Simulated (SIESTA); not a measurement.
## CuO (Tenorite) in SIESTA: the effect of basis

CuO (Tenorite):

```
CELL_PARAMETERS angstrom
2.34185 -1.71130 0.00000
2.34185 1.71130 0.00000
-0.85003 0.00000 5.05787
ATOMIC_POSITIONS crystal
Cu 0.50000 0.00000 0.50000
Cu 0.00000 0.50000 0.00000
O 0.41840 0.58160 0.75000
O 0.58160 0.41840 0.25000
```

Alike in all runs:

| Quantity | Value |
| --- | --- |
| Program | SIESTA 5.4.2 |
| Task | single point |
| Functional | PBE |
| Potentials or basis | PseudoDojo 0.4 standard (PBE files) |
| Grid cutoff | 800 Ry |
| Energy shift | 0.003 Ry |
| k mesh | 10 × 10 × 5 |
| Occupations | fermi-dirac, width 0.05 eV |
| Spin | no spin polarisation |

```tsv
basis	pressure (GPa)	largest force (eV/Å)
SZ	14.1	0.04
SZP	9.3	0.04
DZ	5.4	0.01
DZP	7.0	0.10
DZDP	7.0	0.09
TZP	6.1	0.15
TZDP	?	?
```

Question: What does the run with basis TZDP give?

Answer: Pressure 5.7 GPa; largest force 0.14 eV/Å.

Caveats: short orbitals over semicore shells can move pressures by several GPa; the basis of atomic orbitals isn't converged, which shifts pressures, moduli and gaps; the run has no spin polarisation; the basis has no polarisation orbitals (some runs).

Cost: 7 timed runs behind this (PBE single point; inputs of 4 atoms) took 13 to 99 s of wall time each (median 49 s), on one thread of Intel Xeon 6975P-C (Granite Rapids). Launch command of the longest: `siesta < CuO.fdf > CuO.out 2>&1`. The hosts were shared with other jobs, which can slow a run.
